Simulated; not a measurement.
**Stress against strain in CuCl**

```xyz
2
Lattice="0.0000 2.7101 2.7101 2.7101 0.0000 2.7101 2.7101 2.7101 0.0000" Properties=species:S:1:pos:R:3 pbc="T T T"
Cu    0.0000    0.0000    0.0000
Cl    4.0652    4.0652    4.0652
```

Atom numbers follow the list: Cu1, Cl2.

The cell comes from COD entry 9013925, which wasn't checked; take it as a given geometry.

These are results of DFT, LDA, all-electron LAPW, scalar-relativistic, not measurements.

The runs use a Γ-centred 13×13×13 k mesh, Fermi–Dirac smearing of 0.05 eV, basis error target 0.25 meV/atom, no spin polarisation.

The strain is applied along the Cartesian axes of the cell as listed (the other components stay zero). Fractional coordinates are held (clamped ions).

σ is the change of stress from the unstrained cell, whose pressure is -6.57 GPa (positive in compression); in σ tension is positive, so slopes are stress–strain coefficients at that pressure.

Only quantities that a quadratic follows smoothly over the whole series are listed; rougher ones are left out.

```
εxx = εyy  σzz (GPa)  σxx (GPa)
  -0.0200      -1.49      -1.87
  -0.0100      -0.69      -0.88
   0.0000       0.00       0.00
   0.0200       1.07       1.49
```

Question: Fit the series and read off the stiffness at zero strain.

Answer: Least-squares fits y = p0 + p1 x + p2 x² to the rows give σzz (GPa): p1 = 64, p2 = -530; σxx (GPa): p1 = 83.9, p2 = -480. So 2 C12 = 64 GPa and C11 + C12 = 84 GPa.

Question: One run, at εxx = εyy = 0.0100, is withheld. Predict its row.

Answer: The fits give 0.59, 0.79; the run gave 0.58, 0.79.

Cost: 5 timed runs behind this (inputs of 2 atoms) needed 41 to 95 s of wall time each (median 93 s), on one thread of Arm Neoverse V2. Launch command: `dft run input.yaml --threads 1 --pin off --max-ram 3072MiB --backend cpu --events-out ev --progress --plain --runs-dir out`. The hosts were shared, and the program was a development build.
